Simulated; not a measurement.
The system is EuZn2As2.

```xyz
5
Lattice="4.2070 0.0000 0.0000 -2.1035 3.6434 0.0000 0.0000 0.0000 7.0876" Properties=species:S:1:pos:R:3 pbc="T T T"
Eu    0.0000    0.0000    0.0000
As    0.0000    2.4289    1.8920
As    2.1035    1.2145    5.1956
Zn    0.0000    2.4289    4.4829
Zn    2.1035    1.2145    2.6047
```

The cell is a database's computed one.

```yaml
Program: an electronic-structure code
Task: relaxation of cell and atoms
Functional: PBEsol
Potentials_or_basis: built-in PAW
Cutoff: "420 eV (not typed: the program's choice for these potentials)"
k_mesh: 7 × 7 × 4
Occupations: fermi-dirac, width 0.05 eV
Spin: collinear spin, ferromagnetic start
Starting_moments: "[7.0, 0.0, 0.0, 0.0, 0.0] μB"
```

At the start: volume 21.73 Å³/atom.

How do energy, volume and symmetry change on relaxing?

It ends after 6 steps and the volume is 20.80 Å³/atom (-4.3 %); space group P-3m1 (No. 164, to 0.05 Å); moment 6.95 μB per cell.

The path:
| step | energy change (eV) | largest force (eV/Å) | volume (Å³) |
| --- | --- | --- | --- |
| 1 | 0.0000 | 0.0986 | 108.64 |
| 2 | -0.0425 | 0.1977 | 103.11 |
| 3 | -0.0481 | 0.0293 | 103.99 |
| 4 | -0.0483 | 0.0118 | 104.00 |
| 5 | -0.0484 | 0.0012 | 103.98 |
| 6 | -0.0464 | 0.0009 | 103.98 |

Final structure:
```
CELL_PARAMETERS angstrom
4.17776 0.00000 0.00000
-2.08888 3.61805 0.00000
0.00000 0.00000 6.87923
ATOMIC_POSITIONS crystal
Eu 0.00000 0.00000 0.00000
As 0.33333 0.66667 0.26259
As 0.66667 0.33333 0.73741
Zn 0.33333 0.66667 0.63602
Zn 0.66667 0.33333 0.36398
```

Caveat: the plane-wave basis is chosen anew once the cell has moved, so the energies of steps on either side of that aren't comparable; a cell with one magnetic atom can't hold antiferromagnetic order, which such compounds often take; without U or exact exchange the f levels are misplaced, which can close gaps and shift moments and volumes; the PAW data sets come from PBE, with cores solved anew for the run's functional, which leaves a small shift of forces and pressure.

The PBEsol cell relaxation behind this (5 atoms in its input) took 37 s on 2 threads of Intel Xeon Platinum 8488C (Sapphire Rapids), with a peak memory of 0.67 GiB. Launch command: `dft run input.yaml --threads 2 --pin off --max-ram 5632MiB --backend cpu --events-out ev --progress --plain --runs-dir out`. The host was shared, so the time is rough. The program was a development build.
